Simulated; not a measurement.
Crystal: Ti3Sn.

```xyz
4
Lattice="4.1569 0.0000 0.0000 0.0000 4.1569 0.0000 0.0000 0.0000 4.1569" Properties=species:S:1:pos:R:3 pbc="T T T"
Sn    0.0000    0.0000    0.0000
Ti    0.0000    2.0785    2.0785
Ti    2.0785    0.0000    2.0785
Ti    2.0785    2.0785    0.0000
```

Measurements of this composition are mostly on another form, of space group No. 194.

```yaml
Program: an electronic-structure code
Task: single point
Functional: PBEsol
Potentials_or_basis: built-in PAW
Cutoff: "420 eV (not typed: the program's choice for these potentials)"
k_mesh: 7 × 7 × 7
Occupations: fermi-dirac, width 0.05 eV
Spin: no spin polarisation
```

On this cell: pressure -3.7 GPa; largest force zero by symmetry; band gap on the k mesh none (metal or under the smearing width).

The same run follows on a disturbed copy (atoms moved at random, drawn with an rms of 0.05 Å):

```
Sn Ti
1.0
     4.15693    0.00000    0.00000
     0.00000    4.15693    0.00000
     0.00000    0.00000    4.15693
Sn Ti
1 3
Direct
  0.99729 0.99839 0.98779
  0.00525 0.49918 0.50469
  0.50867 0.00175 0.49692
  0.50118 0.50941 0.99416
```

Task: What does the disturbed cell give?

Result: The energy (extrapolated to zero smearing) moves by +7.1 meV/atom; pressure -3.5 GPa; largest force 0.551 eV/Å; band gap on the k mesh none (metal or under the smearing width).

Forces on the atoms (eV/Å):
```
Sn   0.277  0.199  0.433
Ti  -0.046  0.104 -0.390
Ti  -0.268  0.008 -0.076
Ti   0.036 -0.311  0.033
```

Stress tensor (GPa, compression positive):
```
-3.52  0.02  0.08
 0.02 -3.46 -0.02
 0.08 -0.02 -3.47
```

Caveats: the PAW data sets come from PBE, with cores solved anew for the run's functional, which leaves a small shift of forces and pressure.

Of two timed runs behind this (PBEsol single point; inputs of 4 atoms), the shorter took 1.8 s of wall time and the longer 18 s, on one thread of Intel Xeon at 2.3 GHz. Launch command: `dft run input.yaml --threads 1 --pin off --max-ram 3584MiB --backend cpu --events-out ev --progress --plain --runs-dir out`. The hosts were shared, and the program was a development build.
